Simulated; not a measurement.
Notes on AlCuS2

```
CELL_PARAMETERS angstrom
-2.69036 2.69036 5.26814
2.69036 -2.69036 5.26814
2.69036 2.69036 -5.26814
ATOMIC_POSITIONS crystal
Cu 0.00000 0.00000 0.00000
Cu 0.75000 0.25000 0.50000
Al 0.50000 0.50000 0.00000
Al 0.25000 0.75000 0.50000
S 0.37500 0.39300 0.51800
S 0.60700 0.12500 0.98200
S 0.87500 0.85700 0.48200
S 0.14300 0.62500 0.01800
```

Method: r2SCAN, collinear spin; PAW, plane waves to 500 eV, 5×5×5 Γ-centred mesh, tetrahedron occupations, atoms fixed.

The state carries no moments; the state need not be the lowest.

**Question.** What does the stress say?

**Answer.** The pressure is -2.2 GPa (compression positive), so with the atoms held at these fractions the cell would first shrink.

**Question.** Where is the largest force?

**Answer.** The largest is on S7 (and as large on other atoms): 0.52 eV/Å, components (0.52, 0.00, 0.00). It makes 124° with the line to a nearest neighbour, Al4 at 2.26 Å.

**Question.** Metal or insulator? Give the gap.

**Answer.** The gap on the k mesh is 2.21 eV; the mesh may miss the band edges, so the true gap of this level can be smaller.

**Question.** What is the formation energy?

**Answer.** -0.96 eV an atom against the elements' usual phases (free molecules for gases, crystals otherwise, with no correction for O₂ or N₂), so it is bound against them; other compounds may still compete. Relaxing would lower it.

Origin: a database entry at a rescaled volume. Caveats: empty levels are not fully converged; the input typed no starting moments; an odd or shifted mesh can miss the band edges, so this level's true gap may be smaller; forces and stress under tetrahedra may miss the slope of the energy.

Timing: the run behind this (8 atoms in its input) needed 4.3 min (wall time) on one thread (processor not recorded). The program was a development build.
